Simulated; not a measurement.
# NbRu (P4/mmm): further runs

The runs below take NbRu through single point, with PBEsol.

All numbers are computed with an electronic-structure code; they aren't measurements. Logs are shortened: lines on timing, memory, paths and dates and some standing lists are left out, and cuts for length are marked.

**1. Starting point**

Symmetry: P4/mmm, No. 123, tetragonal system. Conventional cell: a = 3.000 Å, b = 3.000 Å, c = 3.380 Å, α = 90.00°, β = 90.00°, γ = 90.00°. Ru (site symmetry 4/mmm) has 8 Nb at 2.71 Å and 4 Ru at 3.00 Å as nearest neighbours. Nb (site symmetry 4/mmm) has 8 Ru at 2.71 Å and 4 Nb at 3.00 Å as nearest neighbours.

**2. Single point, PBEsol, 14.30 Å³/atom (volume scaled by 0.94)**

input.yaml reads:

```yaml
crystal:
  lattice:
    - [2.9387583261, 0.0, 0.0]
    - [0.0, 2.9387583261, 0.0]
    - [0.0, 0.0, 3.3110010475]
  atoms:
    - { symbol: Ru, position: [0.5, 0.5, 0.5] }
    - { symbol: Nb, position: [0.0, 0.0, 0.0] }
kpoints:
  mp_grid: { grid: [9, 9, 8] }
scf:
  occupations: { method: fermi_dirac, width: 0.05 }
hamiltonian:
  xc: pbesol
  pseudopotentials: { kind: all_electron, lapw: { basis_error: 0.0005 } }
output:
  forces: true
  stress: true
  eigenvalues: true
```

Potentials or basis: all-electron LAPW, scalar-relativistic.

On the command line:

```bash
$ dft run input.yaml --threads 1 --pin off --max-ram 3072MiB --backend cpu --events-out ev --progress --plain --runs-dir out
```

Standard output:

```text
Warning: RAYON_NUM_THREADS=1 ignored (pool sized by the plan → 1); use --threads N
LAPW: plane waves up to 8.679 Å⁻¹, error target 5.0e-4 eV per atom; small_component_spin mean_spin; Nb in spheres of 1.301 Å, 31 of its electrons in bands, Dirac shells []; Ru in spheres of 1.355 Å, 26 of its electrons in bands, Dirac shells [] (how accurate: hamiltonian.pseudopotentials.lapw.basis_error, Limitations)
Engine: dft, aarch64-unknown-linux-gnu
Pseudopotentials: kind: all_electron
Pseudopotential: Ru, LAPW, valence charge 26, lapw/all_electron/scalar/gaussian/Ru, Koelling and Harmon's equation, gaussian nucleus
Pseudopotential: Nb, LAPW, valence charge 31, lapw/all_electron/scalar/gaussian/Nb, Koelling and Harmon's equation, gaussian nucleus
Functional definition: PBEsol
  exchange = pbesol_x
  correlation = pbesol_c
Crystal: 2 atoms, lattice volume = 28.595 Å³
Basis set: ecut = 286.96514247388757 eV, 305 PW (Γ), exchange–correlation at level 2
Bands: 35, of which v1, the nominal top of the filled ones, is band 29 counted from 1 (28 counted from 0)
Symmetry: 16 space group operations
Space group: P4/mmm (ITA 123), of the structure as read, at distance tolerance 3.1e-5 Å
k-points: 75 of 648
Non-local potential: Ru, projectors of the file, none
Non-local potential: Nb, projectors of the file, none
Initial density: superposition of atomic densities (chi_scale 0.1, normalization cell, long waves kept (reshape's long-wave potential 0.00 eV rms))
Initial wavefunctions: plane waves of lowest kinetic energy (no species holds an atomic orbital)
Functional: x = pbesol(κ = 0.804, μ = 0.12345679012345678), c = pbesol(β = 0.046)
iter 1 solved again at ethr=1.19e-3 eV; its pass at ethr=1.00e-1 eV (dr2=6.77e-1 eV) is discarded
SCF iter   1: F=—  HF=-227123.137512 eV  |F-HF|=—  |Δ(HF+E_count)|=         —  Δρ=5.40e-2  dr2=6.78e-1  ethr=1.19e-3  ⟨swp⟩=2.1  Hψ=16231  notcnv=0
preconditioner: auto → Kerker (q_TF=auto, 3.061 Å⁻¹)  [metal: Δε(μ)=0.019 eV  Ē_g=8.323 eV  σ=0.050 eV  W_gap=0.09  n_scr=18 (ndim 8)  ℏωp=25.0 eV  f_vac=0.000  D(μ)=2.77/eV (n_scr^D=28)]
SCF iter   2: F=—  HF=-227122.353991 eV  |F-HF|=—  |Δ(HF+E_count)|=   7.84e-1  Δρ=4.64e-2  dr2=1.10e0  ethr=1.19e-3  ⟨swp⟩=2.1  Hψ=8185  notcnv=0
SCF iter   3: F=—  HF=-227122.345543 eV  |F-HF|=—  |Δ(HF+E_count)|=   8.45e-3  Δρ=3.35e-2  dr2=4.02e-1  ethr=1.19e-3  ⟨swp⟩=2.1  Hψ=7261  notcnv=0
SCF iter   4: F=—  HF=-227122.115599 eV  |F-HF|=—  |Δ(HF+E_count)|=   2.30e-1  Δρ=1.52e-2  dr2=1.00e-1  ethr=7.05e-4  ⟨swp⟩=2.0  Hψ=7334  notcnv=0
iter 5 solved again at ethr=4.96e-6 eV; its pass at ethr=1.76e-4 eV (dr2=2.83e-3 eV) is discarded
SCF iter   5: F=—  HF=-227122.106220 eV  |F-HF|=—  |Δ(HF+E_count)|=         —  Δρ=3.43e-3  dr2=2.83e-3  ethr=4.96e-6  ⟨swp⟩=2.0  Hψ=12916  notcnv=0
the basis was enlarged: its passes take 463.5 KiB over the memory plan, 1 of 1 planned eigensolver slots
SCF iter   6: F=—  HF=-227122.105912 eV  |F-HF|=—  |Δ(HF+E_count)|=   3.08e-4  Δρ=1.32e-3  dr2=4.35e-4  ethr=4.96e-6  ⟨swp⟩=2.0  Hψ=7734  notcnv=0
SCF iter   7: F=—  HF=-227122.105913 eV  |F-HF|=—  |Δ(HF+E_count)|=   5.47e-7  Δρ=5.94e-4  dr2=1.47e-4  ethr=7.63e-7  ⟨swp⟩=2.0  Hψ=7734  notcnv=0
SCF iter   8: F=—  HF=-227122.105897 eV  |F-HF|=—  |Δ(HF+E_count)|=   1.60e-5  Δρ=2.50e-4  dr2=3.05e-5  ethr=2.58e-7  ⟨swp⟩=2.0  Hψ=7733  notcnv=0
SCF iter   9: F=—  HF=-227122.105891 eV  |F-HF|=—  |Δ(HF+E_count)|=   5.55e-6  Δρ=2.80e-5  dr2=2.49e-7  ethr=5.36e-8  ⟨swp⟩=2.0  Hψ=7733  notcnv=0
SCF iter  10: F=-227122.105891 eV  HF=-227122.105891 eV  |F-HF|=2.67e-8  |Δ(HF+E_count)|=   3.73e-8  Δρ=1.21e-5  dr2=5.82e-8  ethr=4.36e-10  ⟨swp⟩=2.0  Hψ=7735  notcnv=0
SCF 1 converged in 10 iterations: F = -227122.105891 eV  dr2 = 5.82e-8
SCF converged after 10 iterations
Free energy (F): -227122.105891 eV
Harris-Foulkes:  -227122.105891 eV  (|F-HF|=2.67e-8)
Internal energy: -227122.083337 eV  (E = F + TS)
E sigma→0 (E₀):  -227122.094614 eV
Entropy (-TS):   -0.022554 eV (-11.277 meV/atom)
Fermi energy:    25.599027 eV
--- Per-component energies (eV) ---
  E_band       = -6838.012366
  E_kinetic    = 235622.753655
  E_xc         = -6764.224720
  E_electrostatic = -455980.612272  (all electrons and nuclei)
  E_smearing   = -0.022554  (= −TS)
  E_closure    = 0.000000  (closes the sum)
  E_atoms      = -227100.850426  (free atoms, spherical and without spin; not in F)
  Σ components = -227122.105891   (vs F -227122.105891, Δ=0.00e0)
  Basis errors (estimates in eV, not in F): energy 1.2e-4 per atom: plane waves 9.5e-5 (4.9e-5 summed), levels above the bands 1.2e-93, relativity 2.1e-8, radial functions 2.2e-5, core shells 7.0e-7; eigenvalues (radial functions only) 2.1e-6; not estimated: angular momenta, meshes, grids; target (lapw.basis_error) 5.0e-4; muffin-tin radii Nb 1.301 Å, Ru 1.355 Å
--- Forces (eV/Å), atoms counted from 1 ---
  atom   1  Ru    -0.00000000     0.00000000     0.00000000
  atom   2  Nb     0.00000000     0.00000000     0.00000000
  max |Σ_I F_I| component: 9.96e-30 eV/Å
--- Stress (GPa, compression-positive) ---
       24.321847      -0.000000       0.000000
       -0.000000      24.321847      -0.000000
        0.000000      -0.000000      22.691820
  P = ⅓ Tr σ = 23.7785 GPa (237.785 kbar)
--- Band table (eV; the first three rows and the last of 75) ---
  k-point 0: bands = ["-409.2482", "-317.3872", "-317.3863", "-317.3863", "-244.0841", "-244.0568", "-244.0428", "-244.0428", "-244.0121", "-167.2556", "-167.2513", "-167.2441", "-167.2419", "-167.2419", "-47.2719", "-29.4870", "-17.3697", "-17.2250", "-17.2250", "-5.4902", "-5.2487", "-5.2487", "17.8391", "19.1016", "19.4014", "23.0122", "23.0122", "24.1345", "25.8375", "27.4555", "29.7857", "30.0151", "30.0151", "32.9666", "36.0909"]
  k-point 1: bands = ["-409.2482", "-317.3872", "-317.3863", "-317.3863", "-244.0841", "-244.0568", "-244.0428", "-244.0428", "-244.0121", "-167.2556", "-167.2513", "-167.2441", "-167.2419", "-167.2419", "-47.2711", "-29.4866", "-17.3733", "-17.2230", "-17.2230", "-5.5410", "-5.2518", "-5.2518", "18.1601", "19.3509", "19.5564", "23.0814", "23.0814", "24.2242", "25.4481", "27.4040", "29.2828", "29.2828", "29.5938", "32.1889", "37.1587"]
  k-point 2: bands = ["-409.2482", "-317.3872", "-317.3863", "-317.3863", "-244.0841", "-244.0568", "-244.0428", "-244.0428", "-244.0121", "-167.2556", "-167.2513", "-167.2441", "-167.2419", "-167.2419", "-47.2693", "-29.4854", "-17.3818", "-17.2182", "-17.2182", "-5.6620", "-5.2593", "-5.2593", "19.0392", "20.0074", "20.0087", "23.2938", "23.2938", "24.4647", "24.4837", "27.1376", "27.9222", "27.9222", "29.1162", "30.5788", "39.4947"]
  k-point 74: bands = ["-409.2482", "-317.3872", "-317.3863", "-317.3863", "-244.0841", "-244.0567", "-244.0428", "-244.0428", "-244.0121", "-167.2556", "-167.2513", "-167.2441", "-167.2419", "-167.2419", "-47.2280", "-29.3152", "-17.4270", "-17.4252", "-17.3774", "-5.9360", "-5.9307", "-5.6564", "21.6242", "21.7622", "22.2551", "22.5623", "22.7677", "22.8678", "25.2549", "26.3080", "28.9841", "30.1488", "34.3061", "35.8228", "36.4224"]
```

Run time: 23 s. Hardware: 1 thread of Arm Neoverse V2, shared host; peak memory 0.46 GiB.

Results:

* Free energy: -227122.1059 eV
* Pressure: 23.8 GPa
* Band gap on the k mesh: none (metal or under the smearing width)

**3. Single point, PBEsol, 14.60 Å³/atom (volume scaled by 0.96)**

input.yaml, as its differences from that of step 2:

```diff
@@ -2,5 +2,5 @@
   lattice:
-    - [2.9387583261, 0.0, 0.0]
-    - [0.0, 2.9387583261, 0.0]
-    - [0.0, 0.0, 3.3110010475]
+    - [2.9594544892, 0.0, 0.0]
+    - [0.0, 2.9594544892, 0.0]
+    - [0.0, 0.0, 3.3343187245]
   atoms:
```

Potentials or basis: all-electron LAPW, scalar-relativistic.

On the command line:

```bash
$ dft run input.yaml --threads 1 --pin off --max-ram 3072MiB --backend cpu --events-out ev --progress --plain --runs-dir out
```

Run time: 23 s. Hardware: 1 thread of Arm Neoverse V2, shared host; peak memory 0.45 GiB.

The run converged. Its results:

```
Free energy            : -227122.1826 eV
Pressure               : 16.7 GPa
Band gap on the k mesh : none (metal or under the smearing width)
```

**4. Single point, PBEsol, 14.91 Å³/atom (volume scaled by 0.98)**

input.yaml, as its differences from that of step 3:

```diff
@@ -2,5 +2,5 @@
   lattice:
-    - [2.9594544892, 0.0, 0.0]
-    - [0.0, 2.9594544892, 0.0]
-    - [0.0, 0.0, 3.3343187245]
+    - [2.9798651651, 0.0, 0.0]
+    - [0.0, 2.9798651651, 0.0]
+    - [0.0, 0.0, 3.3573147527]
   atoms:
```

On the command line:

```bash
$ dft run input.yaml --threads 1 --pin off --max-ram 3072MiB --backend cpu --events-out ev --progress --plain --runs-dir out
```

Wall time 23 s (1 thread of Arm Neoverse V2, shared host); peak memory 0.45 GiB.

It converged, with:

| Quantity | Value |
| --- | --- |
| Free energy | -227122.2338 eV |
| Pressure | 10.4 GPa |
| Band gap on the k mesh | none (metal or under the smearing width) |

**5. Single point, PBEsol, 15.21 Å³/atom**

input.yaml, as its differences from that of step 4:

```diff
@@ -2,5 +2,5 @@
   lattice:
-    - [2.9798651651, 0.0, 0.0]
-    - [0.0, 2.9798651651, 0.0]
-    - [0.0, 0.0, 3.3573147527]
+    - [3.0, 0.0, 0.0]
+    - [0.0, 3.0, 0.0]
+    - [0.0, 0.0, 3.38]
   atoms:
```

On the command line:

```bash
$ dft run input.yaml --threads 1 --pin off --max-ram 3072MiB --backend cpu --events-out ev --progress --plain --runs-dir out
```

Wall time 23 s (1 thread of Arm Neoverse V2, shared host); peak memory 0.45 GiB.

Results (log left out):

* Free energy: -227122.2620 eV
* Pressure: 4.6 GPa
* Band gap on the k mesh: none (metal or under the smearing width)

**6. Single point, PBEsol, 15.51 Å³/atom (volume scaled by 1.02)**

input.yaml, as its differences from that of step 5:

```diff
@@ -2,5 +2,5 @@
   lattice:
-    - [3.0, 0.0, 0.0]
-    - [0.0, 3.0, 0.0]
-    - [0.0, 0.0, 3.38]
+    - [3.0198681287, 0.0, 0.0]
+    - [0.0, 3.0198681287, 0.0]
+    - [0.0, 0.0, 3.4023847583]
   atoms:
```

Potentials or basis: all-electron LAPW, scalar-relativistic.

On the command line:

```bash
$ dft run input.yaml --threads 1 --pin off --max-ram 3072MiB --backend cpu --events-out ev --progress --plain --runs-dir out
```

It took 22 s on 1 thread of Arm Neoverse V2, shared host; peak memory 0.45 GiB.

The run converged. Its results:

```
Free energy            : -227122.2695 eV
Pressure               : -0.6 GPa
Band gap on the k mesh : none (metal or under the smearing width)
```

**7. Single point, PBEsol, 15.82 Å³/atom (volume scaled by 1.04)**

input.yaml, as its differences from that of step 6:

```diff
@@ -2,5 +2,5 @@
   lattice:
-    - [3.0198681287, 0.0, 0.0]
-    - [0.0, 3.0198681287, 0.0]
-    - [0.0, 0.0, 3.4023847583]
+    - [3.0394782115, 0.0, 0.0]
+    - [0.0, 3.0394782115, 0.0]
+    - [0.0, 0.0, 3.4244787849]
   atoms:
```

On the command line:

```bash
$ dft run input.yaml --threads 1 --pin off --max-ram 3072MiB --backend cpu --events-out ev --progress --plain --runs-dir out
```

Wall time 21 s (1 thread of Arm Neoverse V2, shared host); peak memory 0.45 GiB.

It converged, with:

```
Free energy            : -227122.2583 eV
Pressure               : -5.3 GPa
Band gap on the k mesh : none (metal or under the smearing width)
```

**8. Single point, PBEsol, 16.12 Å³/atom (volume scaled by 1.06)**

input.yaml, as its differences from that of step 7:

```diff
@@ -2,5 +2,5 @@
   lattice:
-    - [3.0394782115, 0.0, 0.0]
-    - [0.0, 3.0394782115, 0.0]
-    - [0.0, 0.0, 3.4244787849]
+    - [3.0588384673, 0.0, 0.0]
+    - [0.0, 3.0588384673, 0.0]
+    - [0.0, 0.0, 3.4462913398]
   atoms:
```

On the command line:

```bash
$ dft run input.yaml --threads 1 --pin off --max-ram 3072MiB --backend cpu --events-out ev --progress --plain --runs-dir out
```

Run time: 23 s. Hardware: 1 thread of Arm Neoverse V2, shared host; peak memory 0.45 GiB.

The run converged. Its results:

- Free energy: -227122.2302 eV
- Pressure: -9.5 GPa
- Band gap on the k mesh: none (metal or under the smearing width)

**9. For comparison**

An earlier run on the cell as given: functional PBEsol; potentials or basis all-electron LAPW, scalar-relativistic; cutoff 256 eV (chosen from the basis error); basis error allowed 0.001 eV/atom; k mesh 9 × 9 × 8; occupations fermi-dirac, width 0.05 eV; no spin polarisation.

- Pressure: 4.6 GPa
- Band gap on the k mesh: none (metal or under the smearing width)
